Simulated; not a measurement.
# Rb3AuO: do energies and stresses tell the same story?

The calculation used an electronic-structure code, DFT r2SCAN, scalar-relativistic, plane waves, PAW.

Cutoff 500 eV; k points 8×8×8 on the computed 5-atom cell (Γ-centred); Gaussian smearing, width 0.01 eV; no spin polarisation.

Relaxed cell: Pm-3m, a = 5.507 Å, b = 5.507 Å, c = 5.507 Å, α = 90.00°, β = 90.00°, γ = 90.00°, 5 atoms in the primitive cell. Whether it is the stable form of this composition wasn't checked.

Energies at zero smearing and pressures from the stress tensor, at volumes with shape and atoms relaxed:
```json
{"V (Å³/atom)": "31.391", "E − E(first) (meV/atom)": "0.00", "P (GPa)": "1.347"}
{"V (Å³/atom)": "32.393", "E − E(first) (meV/atom)": "-6.12", "P (GPa)": "0.631"}
{"V (Å³/atom)": "33.394", "E − E(first) (meV/atom)": "-8.11", "P (GPa)": "0.025"}
{"V (Å³/atom)": "34.396", "E − E(first) (meV/atom)": "-6.62", "P (GPa)": "-0.487"}
{"V (Å³/atom)": "35.398", "E − E(first) (meV/atom)": "-2.19", "P (GPa)": "-0.920"}
```

Question: Check P = −dE/dV between neighbouring volumes, and get the bulk modulus from the pressures alone.

Answer: With 1 eV/Å³ = 160.2 GPa:
```tsv
middle V (Å³/atom)	−ΔE/ΔV (GPa)	mean P (GPa)
31.892	0.978	0.989
32.894	0.319	0.328
33.895	-0.238	-0.231
34.897	-0.710	-0.703
```

The two differ by 0.010 GPa at most. The mean of two end pressures misses the average over a step by about ΔV² P″/12, up to 0.010 GPa here; with that taken off 0.001 GPa remains. Around V = 33.394 Å³/atom, the two neighbours give B = −V ΔP/ΔV = 33.394 × 1.117 / 2.004 = 18.6 GPa, against B0 = 18.4 GPa from the Birch–Murnaghan fit of the energies.

Spin–orbit coupling is left out, which can shift energies with elements as heavy as these.

Cost: 6 runs of about 5.3 core-minutes in all, on Arm Neoverse V2 (shared hosts).